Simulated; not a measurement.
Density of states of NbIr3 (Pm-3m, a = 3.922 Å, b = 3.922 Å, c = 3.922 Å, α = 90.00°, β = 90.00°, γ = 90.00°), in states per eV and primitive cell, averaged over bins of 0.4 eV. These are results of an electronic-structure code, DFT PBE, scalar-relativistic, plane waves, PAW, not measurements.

Cutoff 420 eV; k points 12×12×12 on the computed 4-atom cell (Γ-centred); Gaussian smearing, width 0.10 eV; no spin polarisation.

The cell is relaxed at this level. The states (both spins) are summed by tetrahedra on a 18×18×18 mesh at the self-consistent density. Energies are bin centres; the table starts no lower than −8 eV and ends at 6 eV, or lower where the solved bands end.

It is a metal at this level.

```
E − E_F (eV) total Ir 5d Nb 4d Ir 6s Nb 5s
       -7.85   0.48   0.04   0.01   0.31   0.10
       -7.45   0.69   0.09   0.03   0.44   0.10
       -7.05   1.62   0.52   0.19   0.77   0.09
       -6.65   2.02   0.95   0.37   0.62   0.04
       -6.25   3.62   2.01   0.66   0.68   0.21
       -5.85   5.37   3.54   0.86   0.67   0.22
       -5.45   5.19   4.01   0.63   0.31   0.18
       -5.05   4.47   3.65   0.52   0.12   0.11
       -4.65   3.70   3.08   0.39   0.07   0.07
       -4.25   4.69   3.80   0.63   0.11   0.02
       -3.85   4.81   3.97   0.53   0.16   0.04
       -3.45   5.33   4.34   0.51   0.27   0.04
       -3.05   4.62   3.60   0.52   0.28   0.05
       -2.65   7.68   6.00   1.16   0.27   0.07
       -2.25   5.11   3.96   0.77   0.18   0.06
       -1.85   4.92   3.73   0.79   0.13   0.07
       -1.45   5.20   4.11   0.63   0.14   0.11
       -1.05   4.24   3.12   0.62   0.14   0.15
       -0.65   3.10   2.42   0.35   0.09   0.09
       -0.25   2.03   1.60   0.21   0.05   0.05
        0.15   1.45   1.08   0.25   0.04   0.02
        0.55   2.04   1.52   0.42   0.04   0.01
        0.95   3.86   1.93   1.78   0.07   0.02
        1.35   5.55   2.51   2.74   0.11   0.07
        1.75   4.18   1.84   1.96   0.17   0.03
        2.15   3.82   1.71   1.77   0.22   0.03
        2.55   4.36   2.05   1.71   0.38   0.04
        2.95   2.58   0.97   0.87   0.49   0.05
        3.35   1.30   0.38   0.53   0.22   0.02
        3.75   1.00   0.27   0.47   0.11   0.01
        4.15   0.47   0.09   0.14   0.06   0.01
        4.55   0.53   0.09   0.13   0.05   0.03
        4.95   1.07   0.15   0.25   0.18   0.10
        5.35   2.08   0.27   0.43   0.53   0.27
        5.75   1.43   0.14   0.18   0.41   0.17
```

The columns after the total are the main Löwdin projections on the occupied valence shells of the potentials; 2 others are left out. The rest of the total lies in those, in shells that are empty in the free atom, which aren't projected, and between the atoms.

Spin-orbit coupling is left out, which matters for the bands of heavy elements.

Cost: 1 run of about 1.9 core-minutes, on Intel Xeon Processor @ 2.50GHz (Skylake/Cascade Lake) (shared hosts).